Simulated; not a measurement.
A 4-atom cell of Li3Bi (Fm-3m) from a materials database, relaxed with r2SCAN: it is cubic, Fm-3m (No. 225); a = 6.701 Å in the conventional setting, 18.81 Å³ an atom. Li has 4 Li at 2.90 Å and 4 Bi at 2.90 Å; Li has 8 Li at 2.90 Å and 6 Bi at 3.35 Å; Bi has 14 Li at 2.90–3.35 Å. One-shot G0W0@r2SCAN on a 4×4×4 mesh (contour deformation, no spin-orbit coupling), from an r2SCAN gap of 0.764 eV over the mesh points (the G0W0 gap is indirect on the mesh); the number N of bands summed and the screening cutoff rise together. No spin polarisation and no zero-point or thermal motion.

```
  N  cutoff (eV)  1000/N  G0W0 gap (eV)
134           80   7.463          0.954
295          140   3.390          1.064
```

**Lay a straight line in 1000/N through these rows.** The slope is -0.0270 eV per unit of 1000/N and the intercept 1.156 eV.

**Predict the gap at N = 531 (210 eV).** 1.156 + (-0.0270) × 1.883 = 1.105 eV; the run gives 1.098 eV, -0.007 eV from the line.

**With that run's result added, what limit do the last two rows suggest?** Their slope is (1.098 − 1.064)/(1.883 − 3.390) = -0.0226, which meets 1/N = 0 at 1.14 eV, against 1.156 eV from the first line. The slope flattens, so the first line overshoots; the k mesh isn't extrapolated.

Spin-orbit coupling is left out; in compounds of Pb, Bi, Tl or Hg it can lower a gap by up to about 1 eV, split its edges or invert the bands.

Timing: 3 timed runs behind this (inputs of 4 atoms) took 15 s to 4.6 min of wall time each, on 2 threads of Arm Neoverse V2. Launch command: `dft run input.yaml --threads 2 --pin off --max-ram 3686MiB --backend cpu --events-out ev --progress --plain --runs-dir out`. The hosts were shared, so the times are rough. The program was a development build.
